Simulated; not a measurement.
# RbFe2As2 (I4/mmm): settings compared, part 2 of 2

Earlier steps stand in the parts before.

## 4. Relaxation of cell and atoms, PBEsol, collinear spin, ferromagnetic start

File input.yaml:

```yaml
crystal:
  lattice:
    - [-1.81905672, 1.81905672, 7.71132188]
    - [1.81905672, -1.81905672, 7.71132188]
    - [1.81905672, 1.81905672, -7.71132188]
  atoms:
    - { symbol: Rb, position: [0.0, 0.0, 0.0] }
    - { symbol: As, position: [0.65047479, 0.65047479, 0.0] }
    - { symbol: As, position: [0.34952521, 0.34952521, 0.0] }
    - { symbol: Fe, position: [0.25, 0.75, 0.5], spin: 3.0 }
    - { symbol: Fe, position: [0.75, 0.25, 0.5], spin: 3.0 }
hamiltonian:
  xc: pbesol
  pseudopotentials: { kind: paw }
magnetization:
  spin_polarized: true
kpoints:
  mp_grid: { grid: [7, 7, 7] }
scf:
  occupations: { method: fermi_dirac, width: 0.05 }
output:
  forces: true
  stress: true
  eigenvalues: true
relax:
  f_tol: 0.01
  max_steps: 40
  cell: { stress_tol: 0.05 }
```

Potentials or basis: built-in PAW.

On the command line:

```bash
> dft run input.yaml --threads 2 --pin off --max-ram 5632MiB --backend cpu --events-out ev --progress --plain --runs-dir out
```

The log of the run:

```text
Warning: RAYON_NUM_THREADS=2 ignored (pool sized by the plan → 2); use --threads N
basis.fft_grid_basis auto: the FFT boxes are laid along the combinations [[1, 0, 1], [0, 1, 1], [0, 0, 1]] of the cell's own vectors, 3.638, 3.638 and 8.129 Å long. The dense box has 25×25×60 points. Along the cell's own vectors, as sized, it would have 60×60×60, 5.76 times as many. Of the 16 symmetry operations that the crystal satisfies within crystal.symmetry.tolerance (time reversal apart; of a slab, those that keep its plane) the dense box along the cell's own vectors carries 16, and the one as laid loses 12 of those. basis.fft_grid_basis: typed keeps the cell's own vectors: state it where this run's energies or levels are differenced outside the engine with another run's, or held beside a run that keeps those vectors.
Engine: dft, x86_64-unknown-linux-gnu
Pseudopotentials: kind: paw
Pseudopotential: Rb, paw, valence charge 9, recommended cutoff 420 eV (normal), Rb.paw
Pseudopotential: As, paw, valence charge 15, recommended cutoff 420 eV (normal), As.paw
Pseudopotential: Fe, paw, valence charge 16, recommended cutoff 420 eV (normal), Fe.paw
Functional definition: PBEsol
  exchange = pbesol_x
[... 197 lines left out ...]
  k-point 1 ↑: bands = ["-75.8664", "-75.8378", "-42.2407", "-42.2056", "-42.1179", "-42.0824", "-41.9170", "-41.8874", "-24.2047", "-24.2018", "-24.1873", "-24.1864", "-24.1840", "-24.1835", "-24.1832", "-24.1828", "-24.1596", "-24.1596", "-16.3911", "-1.1897", "-0.9705", "-0.3741", "-0.2691", "0.6086", "6.3995", "6.9366", "7.0880", "7.6349", "8.2107", "8.3078", "8.8265", "10.0488", "10.0758", "10.3894", "10.3943", "10.5176", "11.9371", "12.6742", "12.8202", "12.9645", "15.3206", "15.6565", "16.5371", "17.2156", "17.5891", "18.5417", "18.5985"]
  k-point 2 ↑: bands = ["-75.8588", "-75.8451", "-42.2494", "-42.1909", "-42.1353", "-42.0761", "-41.9090", "-41.8948", "-24.2020", "-24.2006", "-24.1877", "-24.1873", "-24.1855", "-24.1851", "-24.1831", "-24.1829", "-24.1586", "-24.1585", "-16.3302", "-1.0099", "-0.6855", "-0.5786", "0.0070", "0.4920", "6.2480", "6.8336", "7.4712", "7.5399", "7.9648", "8.4823", "8.7343", "9.4659", "9.5460", "9.7584", "10.0168", "10.2770", "11.5711", "12.0088", "12.2013", "12.5917", "15.6987", "16.0593", "16.2239", "16.2436", "16.9824", "17.1964", "20.0078"]
  k-point 39 ↓: bands = ["-74.9530", "-74.9203", "-41.3033", "-41.3026", "-41.1608", "-41.1601", "-41.0960", "-41.0619", "-24.2181", "-24.2147", "-24.2018", "-24.2009", "-24.1974", "-24.1971", "-24.1969", "-24.1966", "-24.1750", "-24.1748", "-16.4116", "-1.6491", "-0.5936", "-0.2174", "-0.0773", "0.1417", "6.7205", "6.7364", "7.7373", "7.9442", "8.7205", "8.7774", "9.1948", "10.4981", "10.8209", "10.9541", "11.5113", "11.5417", "11.7929", "12.5398", "13.6248", "14.3128", "14.7349", "16.2160", "16.2413", "16.4138", "18.2973", "18.4409", "18.8221"]
--- Relaxed structure (6 steps of the walk, 6 accepted, 1 SCFs on fresh bases) ---
  F+E_penalty+E_count = -21742.26363602 eV   max|allowed force component| = 3.507e-3 eV/Å   (the final SCF, on the basis selected at the relaxed cell)
  cell:  # Å, volume = 98.6578 Å³
    - [-1.842495106107069, 1.842495106107069, 7.2653840600100015]
    - [1.842495106107069, -1.842495106107069, 7.2653840600100015]
    - [1.842495106107069, 1.842495106107069, -7.2653840600100015]
  atoms:
    - { symbol: Rb, position: [8.576523396481022e-20, 8.57652339648116e-20, 2.0443012292180325e-33] }
    - { symbol: As, position: [0.6543456418164358, 0.6543456418164358, 7.423653713203172e-34] }
    - { symbol: As, position: [0.34565435818356416, 0.34565435818356416, 3.5505508847281126e-34] }
    - { symbol: Fe, position: [0.25, 0.7500000000000002, 0.5000000000000001] }
    - { symbol: Fe, position: [0.7500000000000002, 0.25, 0.5000000000000001] }
```

It took 31 s on 2 threads of AMD EPYC 9R45 (Zen 5), shared host; peak memory 0.67 GiB.

Results:

```
Free energy                            : -21742.2636 eV
Relaxed volume                         : 19.73 Å³/atom
Relaxed cell                           : a = 7.719 Å, b = 7.719 Å, c = 7.719 Å, α = 152.38°, β = 152.38°, γ = 39.46°
Space group after relaxing (to 0.05 Å) : I4/mmm (No. 139)
Energy gained by relaxing              : 29.3 meV/atom
Ionic steps                            : 7
Pressure after relaxing                : 0.0 GPa
Largest force after relaxing           : 0.004 eV/Å
Band gap on the k mesh                 : none (metal or under the smearing width)
Net moment                             : 1.39 μB per cell
Absolute moment                        : 1.93 μB per cell
Site moments                           : Rb -0.01; As -0.05; Fe +0.80 μB
```

Forces on the atoms (eV/Å):
```
Rb   0.000  0.000  0.000
As   0.000  0.000  0.004
As   0.000  0.000 -0.004
Fe   0.000  0.000  0.000
Fe   0.000  0.000  0.000
```

Step by step:
```
step  energy change (eV)  largest force (eV/Å)  volume (Å³)
   1              0.0000                0.9648       102.07
   2             -0.0960                0.5607        99.73
   3             -0.1409                0.1491        97.57
   4             -0.1461                0.0168        98.59
   5             -0.1466                0.0101        98.63
   6             -0.1467                0.0034        98.66
   7             -0.1464                0.0035        98.66
```

Final structure:
```
CELL_PARAMETERS angstrom
-1.84250 1.84250 7.26538
1.84250 -1.84250 7.26538
1.84250 1.84250 -7.26538
ATOMIC_POSITIONS crystal
Rb 0.00000 0.00000 0.00000
As 0.65435 0.65435 0.00000
As 0.34565 0.34565 0.00000
Fe 0.25000 0.75000 0.50000
Fe 0.75000 0.25000 0.50000
```

Levels at points of the mesh, in eV from the Fermi level:
Spin up:
| k point | band 32 | band 33 | band 34 | band 35 | band 36 | band 37 | band 38 | band 39 | band 40 | band 41 |
| --- | --- | --- | --- | --- | --- | --- | --- | --- | --- | --- |
| (0.00, 0.00, 0.00) | -1.07 | -0.88 | -0.40 | 0.13 | 0.13 | 0.59 | 1.52 | 3.21 | 3.21 | 3.22 |
Spin down:
```
           k point  band 31  band 32  band 33  band 34  band 35  band 36  band 37  band 38  band 39  band 40
(0.00, 0.00, 0.00)    -1.77    -0.75    -0.40     0.67     0.75     0.75     1.23     1.64     3.19     3.34
```

Caveat: the plane-wave basis is chosen anew once the cell has moved, so the energies of steps on either side of that aren't comparable; only a ferromagnetic start was run, and an antiferromagnetic order may lie lower in energy; the PAW data sets come from PBE, with cores solved anew for the run's functional, which leaves a small shift of forces and pressure.

## 5. Overview

| level | gap on the mesh (eV) | pressure (GPa) | moment (μB) | relaxed volume (Å³/atom) |
| --- | --- | --- | --- | --- |
| LDA | none | 0.0 | 1.21 | 19.01 |
| PBE | none | 0.0 | 1.67 | 20.86 |
| PBEsol | none | 0.0 | 1.39 | 19.73 |

Alike in all rows: task relaxation of cell and atoms; potentials or basis built-in PAW; spin collinear, ferromagnetic start; cell relaxed; k mesh 7 × 7 × 7; cutoff (eV) 420; smearing fermi-dirac 0.05 eV.

Caveats: the plane-wave basis is chosen anew once the cell has moved, so the energies of steps on either side of that aren't comparable; only a ferromagnetic start was run, and an antiferromagnetic order may lie lower in energy; the PAW data sets come from PBE, with cores solved anew for the run's functional, which leaves a small shift of forces and pressure (some runs).

Absolute energies hang on the potentials; compare differences alone.
